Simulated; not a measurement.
## How far is PAW off for LiPb?

```
CELL_PARAMETERS angstrom
2.45980 1.42017 2.03479
-2.45980 1.42017 2.03479
0.00000 -2.84033 2.03479
ATOMIC_POSITIONS crystal
Li 0.50000 0.50000 0.50000
Pb 0.00000 0.00000 0.00000
```

Atom numbers follow the list: Li1, Pb2.

The conventional cell has a = 4.920 Å, b = 4.920 Å, c = 6.104 Å, α = 90.00°, β = 90.00°, γ = 120.00°. Around Li (atom 1) lie 8 Pb at 3.02 to 3.05 Å. Pb (atom 2) has 8 Li at 3.02 to 3.05 Å as nearest neighbours.

The cell is COD entry 1523130, as deposited and not checked against the literature; nothing was relaxed. The listed cell was then made from it by scaling, straining or moving an atom.

No spin–orbit coupling, which matters for the heavy atoms here.

All numbers are computed: DFT, PBEsol, PAW with the program's default frozen-core files, scalar-relativistic; DFT, PBEsol, all-electron PAW with datasets made for the crystal, scalar-relativistic; DFT, PBEsol, all-electron LAPW, scalar-relativistic.

For PAW: a Γ-centred 10×10×10 k mesh, Fermi–Dirac smearing of 0.03 eV, cutoff 420 eV, no spin polarisation; the PAW files were made with PBE, and the program remakes their frozen cores for this functional. The crystal-made all-electron datasets (AE datasets) take a cutoff of 260 eV at this cell. LAPW targets a basis error of 1 meV/atom. The runs share mesh, smearing and spin set-up. Plane-wave (PAW) pressures include the program's estimate of the Pulay term.

Stress and pressure are positive in compression.

The change that made this cell: volume scaled by 0.96.

No spin–orbit coupling: at heavy atoms the gradients can be off by tens of per cent for that reason.

In a metal, gradients converge slowly with the k mesh: the values move by tens of per cent from one mesh to another, at times in sign, so only the comparison on one mesh counts.

| quantity | PAW | AE datasets | LAPW |
| --- | --- | --- | --- |
| pressure (GPa) | 0.44 | 0.44 | 0.44 |
| stress xx (GPa) | 0.57 | 0.57 | 0.57 |
| stress zz (GPa) | 0.20 | 0.20 | 0.20 |
| field gradient Vzz at Pb2 (10²¹ V/m²) | 3.16 | 3.15 | – |

PAW's pressure differs from the LAPW value by about 0.01 GPa or less. Datasets made for the crystal and LAPW share parts of one code, so their agreement isn't an independent check.

Timing: 3 timed runs behind this (inputs of 2 atoms) needed 4.2 to 16 s of wall time each, on one thread of Arm Neoverse V2. Launch command: `dft run input.yaml --threads 1 --pin off --max-ram 3072MiB --backend cpu --events-out ev --progress --plain --runs-dir out`. The hosts were shared, and the program was a development build.
